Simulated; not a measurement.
# Debugging a calculation of Al3Cu2

Someone meant to compute Al3Cu2 with r2SCAN, plane waves and PAW and wrote this input.

```yaml
crystal:
  lattice:
    - [4.0919516368, 0.0, 0.0]
    - [-2.0459758184, 3.5437340685, 0.0]
    - [0.0, 0.0, 4.9927787]
  atoms:
    - { symbol: Al, position: [0.0, 0.0, 0.0] }
    - { symbol: Al, position: [0.3333333333, 0.6666666667, 0.34992535] }
    - { symbol: Al, position: [0.6666666667, 0.3333333333, 0.65007465] }
    - { symbol: Cu, position: [0.3333333333, 0.6666666667, 0.83951213] }
    - { symbol: Cu, position: [0.6666666667, 0.3333333333, 0.16048787] }
basis:
  ecutwfc: 500
kpoints:
  mp_grid: { grid: [1, 1, 1] }
hamiltonian:
  xc: r2scan
scf:
  occupations: { method: gaussian, width: 0.1 }
output:
  forces: true
  stress: true
  eigenvalues: true
```

Command:

```bash
dft run input.yaml --threads 1 --pin off --max-ram 2560MiB --backend cpu --events-out ev --progress --plain --runs-dir out
```

The program printed (HF is the Harris–Foulkes energy, dr2 the density residual in eV):

```text
Pseudopotential: Al, paw, valence charge 3, recommended cutoff 500 eV (meta_gga)
Pseudopotential: Cu, paw, valence charge 19, recommended cutoff 500 eV (meta_gga)
Crystal: 5 atoms, lattice volume = 72.399 Å³
Basis set: ecut = 500 eV, 1861 PW (Γ), exchange–correlation on 120×120×160 points (64 copies of the dense FFT grid, shifted against one another)
Bands: 29, of which v1, the nominal top of the filled ones, is band 24 counted from 1 (23 counted from 0)
Symmetry: 12 space group operations
Space group: P-3m1 (ITA 164), of the structure as read, at distance tolerance 4.2e-5 Å
k-points: 1
PAW frozen core: Al, regenerated for the run's functional (the file was generated under x = pbe(κ = 0.804, μ = 0.2195), c = pbe(β = 0.0667))
PAW frozen core: Cu, regenerated for the run's functional (the file was generated under x = pbe(κ = 0.804, μ = 0.2195), c = pbe(β = 0.0667))
Initial density: superposition of atomic densities, corrected by the library's trained network
SCF iter   1: HF=-14873.779192 eV  Δρ=3.28e-2  dr2=8.24e-1  dr2_τ=3.33e-2
SCF iter   2: HF=-14873.881780 eV  Δρ=2.36e-2  dr2=3.40e-1  dr2_τ=2.31e-3
SCF iter   3: HF=-14873.892181 eV  Δρ=2.18e-2  dr2=2.90e-1  dr2_τ=1.43e-3
SCF iter   4: HF=-14873.859911 eV  Δρ=3.83e-3  dr2=1.15e-2  dr2_τ=8.31e-5
   ...
SCF iter   8: HF=-14873.862103 eV  Δρ=2.60e-5  dr2=8.00e-7  dr2_τ=1.45e-8
SCF iter   9: HF=-14873.862102 eV  Δρ=1.41e-5  dr2=1.65e-7  dr2_τ=1.32e-9
SCF iter  10: F=-14873.862102 eV  HF=-14873.862102 eV  Δρ=2.96e-6  dr2=5.57e-9  dr2_τ=3.82e-11
SCF 1 converged in 10 iterations: F = -14873.862102 eV  dr2 = 5.57e-9
SCF converged after 10 iterations
Free energy (F): -14873.862102 eV
E sigma→0 (E₀):  -14873.817162 eV
Entropy (-TS):   -0.089881 eV (-17.976 meV/atom)
Fermi energy:    12.598692 eV
--- Forces (eV/Å), atoms counted from 1 ---
  atom   1  Al     0.00000000    -0.00000000     0.00000000
  atom   2  Al     0.00000000     0.00000000     0.90878018
  atom   3  Al    -0.00000000    -0.00000000    -0.90878018
  atom   4  Cu    -0.00000000     0.00000000    -0.36050687
  atom   5  Cu     0.00000000    -0.00000000     0.36050687
--- Stress (GPa, compression-positive) ---
       15.123708       0.000000       0.000000
        0.000000      15.123708       0.000000
        0.000000      -0.000000      -3.202746
  P = ⅓ Tr σ = 9.0149 GPa (90.149 kbar)
```

Task: The run finished without an error. What is wrong all the same?

Result: The fault is one k-point for a metal. One point can't sample a Fermi surface. The cure is a converged mesh.

The change to the input:

```diff
 kpoints:
-  mp_grid: { grid: [1, 1, 1] }
+  mp_grid: { grid: [12, 12, 8] }
```

Result of the mended run: a pressure of 0.50 GPa, a largest force of 0.017 eV/Å, no gap. The faulty run's energy lay 2.17 eV per atom higher.

Time of the mended run: 80 s on 1 thread of Intel(R) Xeon(R) Processor @ 2.50GHz (Skylake/Cascade Lake), with other jobs on the host, peak memory 0.69 GiB.